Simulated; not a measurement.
# NiBi (P6_3/mmc): reference runs

Aim: a first look at NiBi with PBEsol, on the cell as given and on a disturbed one.

All numbers are computed with an electronic-structure code; they aren't measurements. Logs are shortened: lines on timing, memory, paths and dates and some standing lists are left out, and cuts for length are marked.

### Step 1. Starting point

The structure is hexagonal, space group P6_3/mmc (No. 194). Conventional cell: a = 4.118 Å, b = 4.118 Å, c = 5.244 Å, α = 90.00°, β = 90.00°, γ = 120.00°. Bi (site symmetry -6m2) is surrounded by 6 Ni at 2.71 Å. Around Ni (site symmetry -3m) lie 2 Ni at 2.62 Å and 6 Bi at 2.71 Å.

The cell comes from a database or a generator and needn't be the stable form of this composition.

### Step 2. Single point, PBEsol, collinear spin, ferromagnetic start

input.yaml reads:

```yaml
crystal:
  lattice:
    - [4.1179380196, 0.0, 0.0]
    - [-2.0589690098, 3.5662389362, 0.0]
    - [0.0, 0.0, 5.24380966]
  atoms:
    - { symbol: Bi, position: [0.6666666667, 0.3333333333, 0.75] }
    - { symbol: Bi, position: [0.3333333333, 0.6666666667, 0.25] }
    - { symbol: Ni, position: [0.0, 0.0, 0.0], spin: 1.0 }
    - { symbol: Ni, position: [0.0, 0.0, 0.5], spin: 1.0 }
hamiltonian:
  xc: pbesol
  pseudopotentials: { kind: paw }
magnetization:
  spin_polarized: true
kpoints:
  mp_grid: { grid: [8, 8, 5] }
scf:
  occupations: { method: fermi_dirac, width: 0.05 }
output:
  forces: true
  stress: true
  eigenvalues: true
```

Potentials or basis: built-in PAW.

Launch:

```console
> dft run input.yaml --threads 2 --pin off --max-ram 5632MiB --backend cpu --events-out ev --progress --plain --runs-dir out
```

What it wrote:

```text
Warning: RAYON_NUM_THREADS=2 ignored (pool sized by the plan → 2); use --threads N
Engine: dft, x86_64-unknown-linux-gnu
Pseudopotentials: kind: paw
Pseudopotential: Bi, paw, valence charge 15, recommended cutoff 420 eV (normal), Bi.paw
Pseudopotential: Ni, paw, valence charge 18, recommended cutoff 420 eV (normal), Ni.paw
Functional definition: PBEsol
  exchange = pbesol_x
  correlation = pbesol_c
Crystal: 4 atoms, lattice volume = 77.008 Å³
Basis set: ecut = 420 eV, 1481 PW (Γ), exchange–correlation on 60×60×72 points (8 copies of the dense FFT grid, shifted against one another)
Bands: 41, of which v1, the nominal top of the filled ones, is band 33 counted from 1 (32 counted from 0)
Symmetry: 24 space group operations
Space group: P63/mmc (ITA 194), of the structure as read, at distance tolerance 4.3e-5 Å
Magnetic group: BNS 194.263 (UNI 1493), of the structure as read, at distance tolerance 4.3e-5 Å
k-points: 30 of 320
Non-local potential: Bi, projectors of the file, l = 0: 2, l = 1: 2, l = 2: 2, l = 3: 2
Non-local potential: Ni, projectors of the file, l = 0: 3, l = 1: 2, l = 2: 3, l = 3: 1
PAW form: soft (Blöchl's): semilocal exchange-correlation on the pseudo side does not see the compensation charge
PAW frozen core: Bi, regenerated for the run's functional, and the local potential with it (the file was generated under x = pbe(κ = 0.804, μ = 0.2195149727645171), c = pbe(β = 0.06672455060314922))
PAW frozen core: Ni, regenerated for the run's functional, and the local potential with it (the file was generated under x = pbe(κ = 0.804, μ = 0.2195149727645171), c = pbe(β = 0.06672455060314922))
PAW one-centre angular grid: Bi, 590 points (default); XC on 64 Gauss nodes
PAW one-centre angular grid: Ni, 590 points (default); XC on 64 Gauss nodes
Initial density: superposition of atomic densities (chi_scale 0.1, normalization cell)
Starting moments: Σ|m| = 2 μB on 2 of 4 sites
Initial wavefunctions: pseudopotential atomic-orbital guess
Functional: x = pbesol(κ = 0.804, μ = 0.12345679012345678), c = pbesol(β = 0.046)
SCF iter   1: F=—  HF=-36090.314013 eV  |F-HF|=—  |Δ(HF+E_count)|=         —  Δρ=7.79e-2 (↑4.09e-2 ↓7.79e-2)  dr2=2.51e0  dr2_m=2.33e0  M=0.396 μB ∫|m|=0.471 μB  β_m=0.30  ethr=3.10e-3  ⟨swp⟩=7.0  Hψ=9878  notcnv=0  defer=2
Mixer restart at iter 1: flushing history
preconditioner: auto → Kerker (q_TF=auto, 2.659 Å⁻¹)  [metal: Δε(μ)=0.023 eV  Ē_g=15.218 eV  σ=0.050 eV  W_gap=0.11  n_scr=22 (ndim 8)  ℏωp=29.9 eV  f_vac=0.000  D(μ)=2.89/eV (n_scr^D=22)]
spin=Collinear: Kerker preconditioning applied to the charge; magnetization (m = ρ↑ − ρ↓) channel mixes plain (no charge-response kernel on spin).
SCF iter   2: F=—  HF=-36092.122828 eV  |F-HF|=—  |Δ(HF+E_count)|=    1.81e0  Δρ=6.07e-2 (↑3.33e-2 ↓6.07e-2)  dr2=1.91e0  dr2_m=1.45e0  M=0.291 μB ∫|m|=0.346 μB  β_m=0.58  ethr=3.10e-3  ⟨swp⟩=2.0  Hψ=3264  notcnv=0  defer=127
SCF iter   3: F=—  HF=-36094.277470 eV  |F-HF|=—  |Δ(HF+E_count)|=    2.15e0  Δρ=1.54e-2 (↑1.13e-2 ↓1.54e-2)  dr2=8.26e-1  dr2_m=4.00e-3  M=0.012 μB ∫|m|=0.029 μB  β_m=0.65  ethr=2.89e-3  ⟨swp⟩=3.0  Hψ=3962  notcnv=0  defer=127
SCF iter   4: F=—  HF=-36093.998800 eV  |F-HF|=—  |Δ(HF+E_count)|=   2.79e-1  Δρ=2.35e-2 (↑1.54e-2 ↓2.35e-2)  dr2=5.28e-1  dr2_m=1.44e-2  M=-0.018 μB ∫|m|=0.023 μB  β_m=0.54  ethr=1.25e-3  ⟨swp⟩=3.0  Hψ=4191  notcnv=0  defer=129
SCF iter   5: F=—  HF=-36094.104927 eV  |F-HF|=—  |Δ(HF+E_count)|=   1.06e-1  Δρ=9.42e-3 (↑8.54e-3 ↓9.42e-3)  dr2=1.20e-1  dr2_m=2.36e-4  M=-0.002 μB ∫|m|=0.004 μB  β_m=0.77  ethr=8.01e-4  ⟨swp⟩=2.0  Hψ=3767  notcnv=0  defer=129
SCF iter   6: F=—  HF=-36094.143551 eV  |F-HF|=—  |Δ(HF+E_count)|=   3.86e-2  Δρ=5.57e-3 (↑3.96e-3 ↓5.57e-3)  dr2=4.48e-2  dr2_m=5.05e-4  M=-0.006 μB ∫|m|=0.007 μB  β_m=0.84  ethr=1.82e-4  ⟨swp⟩=2.0  Hψ=3450  notcnv=0  defer=129
SCF iter   7: F=—  HF=-36094.146469 eV  |F-HF|=—  |Δ(HF+E_count)|=   2.92e-3  Δρ=4.82e-4 (↑4.82e-4 ↓2.66e-4)  dr2=4.58e-4  dr2_m=1.78e-5  M=-0.001 μB ∫|m|=0.002 μB  β_m=0.92  ethr=6.78e-5  ⟨swp⟩=2.0  Hψ=3484  notcnv=0  defer=129
SCF iter   8: F=—  HF=-36094.146483 eV  |F-HF|=—  |Δ(HF+E_count)|=   1.43e-5  Δρ=1.45e-4 (↑9.18e-5 ↓1.45e-4)  dr2=4.89e-5  dr2_m=7.34e-7  M=0.000 μB ∫|m|=0.000 μB  β_m=0.96  ethr=6.93e-7  ⟨swp⟩=2.0  Hψ=3003  notcnv=0  defer=129
SCF iter   9: F=—  HF=-36094.146485 eV  |F-HF|=—  |Δ(HF+E_count)|=   2.09e-6  Δρ=4.10e-5 (↑4.10e-5 ↓2.82e-5)  dr2=3.72e-6  dr2_m=4.52e-8  M=0.000 μB ∫|m|=0.000 μB  β_m=0.98  ethr=7.41e-8  ⟨swp⟩=2.0  Hψ=3164  notcnv=0  defer=129
SCF iter  10: F=—  HF=-36094.146485 eV  |F-HF|=—  |Δ(HF+E_count)|=   7.16e-8  Δρ=9.66e-6 (↑9.66e-6 ↓8.47e-6)  dr2=2.55e-7  dr2_m=4.35e-10  M=0.000 μB ∫|m|=0.000 μB  β_m=0.99  ethr=5.64e-9  ⟨swp⟩=2.4  Hψ=3625  notcnv=0  defer=129
SCF iter  11: F=—  HF=-36094.146485 eV  |F-HF|=—  |Δ(HF+E_count)|=   2.24e-8  Δρ=5.11e-6 (↑4.20e-6 ↓5.11e-6)  dr2=4.41e-8  dr2_m=1.82e-10  M=-0.000 μB ∫|m|=0.000 μB  β_m=0.94  ethr=1.52e-10  ⟨swp⟩=10.1  Hψ=11990  notcnv=0
SCF iter  12: F=-36094.146485 eV  HF=-36094.146485 eV  |F-HF|=4.82e-8  |Δ(HF+E_count)|=  9.90e-10  Δρ=4.67e-6 (↑4.67e-6 ↓4.55e-6)  dr2=5.18e-8  dr2_m=3.78e-12  M=-0.000 μB ∫|m|=0.000 μB  ethr=6.68e-11  ⟨swp⟩=3.9  Hψ=6986  notcnv=0
SCF 1 converged in 12 iterations: F = -36094.146485 eV  dr2 = 5.18e-8
WARN: the starting moments were not kept: the SCF closed with an absolute magnetisation of 3.0e-6 μB, where they sum to 2 μB in size (2 sites). That is at most 0.1 of that sum. Measured as dr2_m measures the in/out step, that magnetisation stands 7.9e-12 eV from none, at or under the dr2_threshold of 1.0e-7 eV: it is no larger than a step whose dr2_m would equal this threshold. The system may hold no moment; this SCF shows only that its start led to no more than that. To try another start: raise the starting moments (crystal.atoms[].spin, magnetization.per_species, magnetization.initial_magnetization, or on a non-collinear deck that types none of these the spinor_matrix: blocks that start its atoms; where the total moment is fixed, keep their sum and leave initial_magnetization as it is; typed ones take the place of any that the run laid by itself, positive ones on a crystal's lanthanoids without a Hubbard term where scf.initial_density.shell_occupations: [] is typed) or, if the notice of its spin-set hold's release reads "site moments contracting" or "site moments show no strong build", lengthen the hold (scf.mixing.spin_hold: { on: { confirm: 4 } }). Each may lead to a state that holds a moment. A second SCF, from the converged charge density, with the starting moments and any scf.initial_density.shell_occupations laid on it anew, would have followed, and was not run: the deck does not ask for one (magnetization.retry_lost_moments is false, the default). To let it run, set magnetization.retry_lost_moments: true and run the deck again, where that key's refused combinations let it; where memory then withholds it, that run's warning says so.
SCF converged after 12 iterations
Magnetization: -0.0000 μB (33.0000 up, 33.0000 down)
Absolute magnetization: 0.0000 μB (∫|ρ↑−ρ↓|, with the PAW one-centre terms)
Spin contamination: 0.0000 ħ² per cell (⟨S²⟩ above its minimum at these occupations)
Per-site moments (μB) at R_I (Å): [(2.7615358690396724e-8, 1.1199255284853273), (2.7615358740401218e-8, 1.1199255284853271), (-1.2810999210295684e-6, 1.081535742375), (-1.2810999208649748e-6, 1.081535742375)]
Free energy (F): -36094.146485 eV
Harris-Foulkes:  -36094.146485 eV  (|F-HF|=4.82e-8)
Internal energy: -36094.123242 eV  (E = F + TS)
E sigma→0 (E₀):  -36094.134864 eV
Entropy (-TS):   -0.023243 eV (-5.811 meV/atom)
Fermi energy:    14.630890 eV
--- Per-component energies (eV) ---
  E_band       = -759.746205
  E_kinetic    = 1178.827964
  E_local      = -11375.714302  (includes V_loc(G=0)·N_el)
  E_nonlocal   = 2411.487473
  E_hartree    = 4589.900079
  E_xc         = -468.216366
  E_vxc        = -505.686787  (∫ρ·V_xc dr)
  E_paw        = -24224.447978  (= ΣΔE_a)
  E_vpaw       = -1648.433586  (= ΣTr[D̂ρ^β])
  E_aug_tail   = 0.000021  (compensation charges beyond the density's cutoff)
  E_ewald      = -8206.534216
  E_core_change = 0.574082  (= ΣΔE_core)
  E_smearing   = -0.023243  (= −TS)
  E_closure    = -0.000000  (closes the sum)
  Σ components = -36094.146485   (vs F -36094.146485, Δ=0.00e0)
--- Forces (eV/Å), atoms counted from 1 ---
  atom   1  Bi     0.00000000     0.00000000     0.00000000
  atom   2  Bi    -0.00000000    -0.00000000     0.00000000
  atom   3  Ni     0.00000000    -0.00000000     0.00000000
  atom   4  Ni     0.00000000     0.00000000    -0.00000000
  max |Σ_I F_I| component: 2.31e-18 eV/Å
--- Stress (GPa, compression-positive) ---
       -1.820401      -0.000000       0.000000
        0.000000      -1.820401      -0.000000
        0.000000      -0.000000      -2.754731
  P = ⅓ Tr σ = -2.1318 GPa (-21.318 kbar)
--- Band table (eV; the first three rows and the last of 60) ---
  k-point 0 ↑: bands = ["-87.9553", "-87.9496", "-48.5509", "-48.5272", "-48.5272", "-48.5210", "-48.5210", "-48.4833", "-8.1387", "-8.1387", "-8.0986", "-8.0570", "-8.0570", "-8.0532", "-8.0532", "-8.0490", "-8.0093", "-8.0093", "1.1647", "4.8096", "9.0622", "11.2511", "11.2511", "11.9070", "12.5592", "12.5592", "13.0302", "13.0302", "13.6336", "13.6336", "14.7868", "15.4401", "15.4401", "17.0785", "17.0785", "17.3790", "18.0958", "18.8600", "21.3192", "21.3192", "22.1684"]
  k-point 1 ↑: bands = ["-87.9547", "-87.9501", "-48.5444", "-48.5266", "-48.5266", "-48.5216", "-48.5216", "-48.4898", "-8.1365", "-8.1365", "-8.0932", "-8.0702", "-8.0702", "-8.0529", "-8.0466", "-8.0466", "-8.0051", "-8.0051", "1.3741", "4.1303", "9.9910", "11.3851", "11.3851", "12.0514", "12.6376", "12.6376", "12.8170", "12.8170", "13.4379", "13.4379", "14.4954", "15.7953", "15.7953", "16.8715", "17.0503", "17.0503", "17.8388", "19.1772", "20.9311", "20.9311", "21.5350"]
  k-point 2 ↑: bands = ["-87.9533", "-87.9515", "-48.5276", "-48.5250", "-48.5250", "-48.5231", "-48.5231", "-48.5067", "-8.1247", "-8.1247", "-8.1003", "-8.1003", "-8.0796", "-8.0642", "-8.0253", "-8.0253", "-8.0085", "-8.0085", "1.9913", "2.9674", "11.6946", "11.7606", "11.7606", "12.2962", "12.2962", "12.3311", "12.8500", "12.8500", "13.1361", "13.1361", "14.0913", "14.9831", "16.4320", "16.4320", "16.8854", "16.8854", "18.8949", "19.4176", "20.5131", "20.5131", "20.7179"]
  k-point 29 ↓: bands = ["-87.9533", "-87.9515", "-48.5276", "-48.5252", "-48.5252", "-48.5233", "-48.5232", "-48.5067", "-8.1196", "-8.1131", "-8.1127", "-8.0603", "-8.0540", "-8.0401", "-8.0328", "-8.0295", "-8.0165", "-8.0161", "3.6798", "3.8170", "9.1984", "9.6506", "10.1453", "10.9399", "12.3862", "12.3866", "12.7621", "13.0252", "13.0457", "13.1345", "13.4215", "13.4218", "13.6700", "13.8571", "17.8709", "18.7508", "20.7397", "21.2534", "21.7797", "22.8177", "23.1963"]
```

Run time: 6.3 s. Hardware: 2 threads of Intel Xeon 6975P-C (Granite Rapids), shared host; peak memory 0.51 GiB.

Results:

```yaml
Free_energy: -36094.1465 eV
Pressure: -2.1 GPa
Band_gap_on_the_k_mesh: none (metal or under the smearing width)
Net_moment: 0.00 μB per cell
Absolute_moment: 0.00 μB per cell
```

Caveat: spin-orbit coupling is left out, which moves the levels of the heavy elements; the PAW data sets come from PBE, with cores solved anew for the run's functional, which leaves a small shift of forces and pressure; the starting moments weren't kept.

### Step 3. Single point, PBEsol, collinear spin, ferromagnetic start (atoms moved at random, drawn with an rms of 0.05 Å)

input.yaml reads:

```yaml
crystal:
  lattice:
    - [4.1179380196, 0.0, 0.0]
    - [-2.0589690098, 3.5662389362, 0.0]
    - [0.0, 0.0, 5.24380966]
  atoms:
    - { symbol: Bi, position: [0.676388, 0.34083, 0.7569] }
    - { symbol: Bi, position: [0.344318, 0.669908, 0.247246] }
    - { symbol: Ni, position: [0.017486, 0.017528, -0.002944], spin: 1.0 }
    - { symbol: Ni, position: [0.003311, -0.005447, 0.499719], spin: 1.0 }
hamiltonian:
  xc: pbesol
  pseudopotentials: { kind: paw }
magnetization:
  spin_polarized: true
kpoints:
  mp_grid: { grid: [8, 8, 5] }
scf:
  occupations: { method: fermi_dirac, width: 0.05 }
output:
  forces: true
  stress: true
  eigenvalues: true
```

Potentials or basis: built-in PAW.

Launch:

```console
> dft run input.yaml --threads 2 --pin off --max-ram 5632MiB --backend cpu --events-out ev --progress --plain --runs-dir out
```

What it wrote:

```text
Warning: RAYON_NUM_THREADS=2 ignored (pool sized by the plan → 2); use --threads N
[... 7 set-up lines as earlier in the session ...]
Crystal: 4 atoms, lattice volume = 77.008 Å³
Basis set: ecut = 420 eV, 1481 PW (Γ), exchange–correlation on 60×60×72 points (8 copies of the dense FFT grid, shifted against one another)
Bands: 41, of which v1, the nominal top of the filled ones, is band 33 counted from 1 (32 counted from 0)
Symmetry: 1 space group operations
Space group: P1 (ITA 1), of the structure as read, at distance tolerance 4.3e-5 Å
Magnetic group: BNS 1.1 (UNI 1), of the structure as read, at distance tolerance 4.3e-5 Å
k-points: 162 of 320 (time reversal used)
[... 8 set-up lines as earlier in the session ...]
Starting moments: Σ|m| = 2 μB on 2 of 4 sites
[... 22 lines left out ...]
SCF converged after 14 iterations
Magnetization: -0.0000 μB (33.0000 up, 33.0000 down)
Absolute magnetization: 0.0000 μB (∫|ρ↑−ρ↓|, with the PAW one-centre terms)
Spin contamination: 0.0000 ħ² per cell (⟨S²⟩ above its minimum at these occupations)
Per-site moments (μB) at R_I (Å): [(1.2353501754380625e-8, 1.09976928362957), (1.1802476782541235e-8, 1.1017703276236464), (-1.3769581749669656e-6, 1.07631595232746), (-1.5547875812463575e-6, 1.07631595232746)]
Free energy (F): -36094.131868 eV
Harris-Foulkes:  -36094.131868 eV  (|F-HF|=3.87e-9)
Internal energy: -36094.108341 eV  (E = F + TS)
E sigma→0 (E₀):  -36094.120105 eV
Entropy (-TS):   -0.023527 eV (-5.882 meV/atom)
Fermi energy:    14.629071 eV
--- Per-component energies (eV) ---
  E_band       = -759.837596
  E_kinetic    = 1178.891784
  E_local      = -11377.732491  (includes V_loc(G=0)·N_el)
  E_nonlocal   = 2411.495007
  E_hartree    = 4590.828231
  E_xc         = -468.231067
  E_vxc        = -505.706942  (∫ρ·V_xc dr)
  E_paw        = -24224.458849  (= ΣΔE_a)
  E_vpaw       = -1648.449331  (= ΣTr[D̂ρ^β])
  E_aug_tail   = 0.000026  (compensation charges beyond the density's cutoff)
  E_ewald      = -8205.475065
  E_core_change = 0.574082  (= ΣΔE_core)
  E_smearing   = -0.023527  (= −TS)
  E_closure    = 0.000000  (closes the sum)
  Σ components = -36094.131868   (vs F -36094.131868, Δ=0.00e0)
--- Forces (eV/Å), atoms counted from 1 ---
  atom   1  Bi     0.04690012    -0.02158593    -0.29110524
  atom   2  Bi    -0.05184696     0.07445122     0.19746945
  atom   3  Ni    -0.02208017    -0.17906577     0.10940770
  atom   4  Ni     0.02702701     0.12620093    -0.01577235
  max |Σ_I F_I| component: 4.45e-7 eV/Å
--- Stress (GPa, compression-positive) ---
       -1.806978       0.123907      -0.017174
        0.123907      -1.596646       0.017627
       -0.017174       0.017627      -2.674252
  P = ⅓ Tr σ = -2.0260 GPa (-20.260 kbar)
--- Band table (eV; the first three rows and the last of 324) ---
  k-point 0 ↑: bands = ["-87.9894", "-87.9175", "-48.5697", "-48.5636", "-48.5585", "-48.4909", "-48.4819", "-48.4725", "-8.1440", "-8.1383", "-8.1005", "-8.0597", "-8.0593", "-8.0544", "-8.0537", "-8.0499", "-8.0115", "-8.0071", "1.1594", "4.8097", "9.0635", "11.2452", "11.2506", "11.9123", "12.5564", "12.5606", "13.0291", "13.0306", "13.6170", "13.6297", "14.7663", "15.4151", "15.4944", "17.0456", "17.0910", "17.3701", "18.0917", "18.8820", "21.2733", "21.3763", "22.1739"]
  k-point 1 ↑: bands = ["-87.9893", "-87.9175", "-48.5696", "-48.5616", "-48.5560", "-48.4910", "-48.4825", "-48.4766", "-8.1409", "-8.1368", "-8.0952", "-8.0733", "-8.0718", "-8.0539", "-8.0475", "-8.0473", "-8.0068", "-8.0040", "1.3678", "4.1322", "9.9902", "11.3761", "11.3840", "12.0544", "12.6332", "12.6390", "12.8128", "12.8208", "13.4251", "13.4409", "14.4962", "15.7602", "15.8350", "16.8373", "17.0237", "17.0887", "17.8455", "19.1796", "20.8927", "20.9753", "21.5412"]
  k-point 2 ↑: bands = ["-87.9893", "-87.9176", "-48.5694", "-48.5607", "-48.5481", "-48.4913", "-48.4873", "-48.4804", "-8.1281", "-8.1266", "-8.1024", "-8.1014", "-8.0826", "-8.0641", "-8.0270", "-8.0266", "-8.0090", "-8.0083", "1.9772", "2.9778", "11.6841", "11.7420", "11.7540", "12.2902", "12.3072", "12.3316", "12.8461", "12.8536", "13.1375", "13.1442", "14.0997", "14.9859", "16.4078", "16.4481", "16.8748", "16.8859", "18.8878", "19.4187", "20.4895", "20.5324", "20.7180"]
  k-point 161 ↓: bands = ["-87.9893", "-87.9176", "-48.5695", "-48.5609", "-48.5481", "-48.4914", "-48.4873", "-48.4806", "-8.1304", "-8.1121", "-8.1093", "-8.0772", "-8.0687", "-8.0515", "-8.0293", "-8.0160", "-8.0130", "-8.0083", "3.4836", "3.7441", "8.6449", "9.2028", "11.7679", "11.8950", "12.1107", "12.4985", "12.8931", "13.0183", "13.0707", "13.1667", "13.1844", "13.3255", "14.5158", "15.4241", "15.7539", "16.4992", "19.1487", "19.6633", "22.9194", "23.1442", "24.5789"]
```

It took 46 s on 2 threads of Intel Xeon 6975P-C (Granite Rapids), shared host; peak memory 0.9 GiB.

What came out:

* Free energy: -36094.1319 eV
* Pressure: -2.0 GPa
* Largest force: 0.296 eV/Å
* Band gap on the k mesh: none (metal or under the smearing width)
* Net moment: 0.00 μB per cell
* Absolute moment: 0.00 μB per cell

Forces on the atoms (eV/Å):
```
Bi   0.047 -0.022 -0.291
Bi  -0.052  0.074  0.197
Ni  -0.022 -0.179  0.109
Ni   0.027  0.126 -0.016
```

Stress tensor (GPa, compression positive):
```
-1.81  0.12 -0.02
 0.12 -1.60  0.02
-0.02  0.02 -2.67
```

Levels at points of the mesh, in eV from the Fermi level:
Spin up:
| k point | band 31 | band 32 | band 33 | band 34 | band 35 | band 36 |
| --- | --- | --- | --- | --- | --- | --- |
| (0.00, 0.00, 0.00) | 0.14 | 0.79 | 0.87 | 2.42 | 2.46 | 2.74 |
| (0.00, -0.50, 0.00) | -1.26 | -1.04 | -0.97 | -0.70 | 1.34 | 3.60 |
| (-0.50, 0.00, 0.00) | -1.26 | -1.04 | -0.98 | -0.70 | 1.33 | 3.58 |
| (-0.50, -0.50, 0.00) | -1.25 | -1.04 | -0.99 | -0.70 | 1.30 | 3.58 |
Spin down:
```tsv
k point	band 30	band 31	band 32	band 33	band 34	band 35	band 36	band 37
(0.00, 0.00, 0.00)	-1.00	0.14	0.79	0.87	2.42	2.46	2.74	3.46
(0.00, -0.50, 0.00)	-1.45	-1.26	-1.04	-0.97	-0.70	1.34	3.60	4.02
(-0.50, 0.00, 0.00)	-1.45	-1.26	-1.04	-0.98	-0.70	1.33	3.58	4.03
(-0.50, -0.50, 0.00)	-1.45	-1.25	-1.04	-0.99	-0.70	1.30	3.58	4.03
```

Caveat: spin-orbit coupling is left out, which moves the levels of the heavy elements; the PAW data sets come from PBE, with cores solved anew for the run's functional, which leaves a small shift of forces and pressure; the starting moments weren't kept.
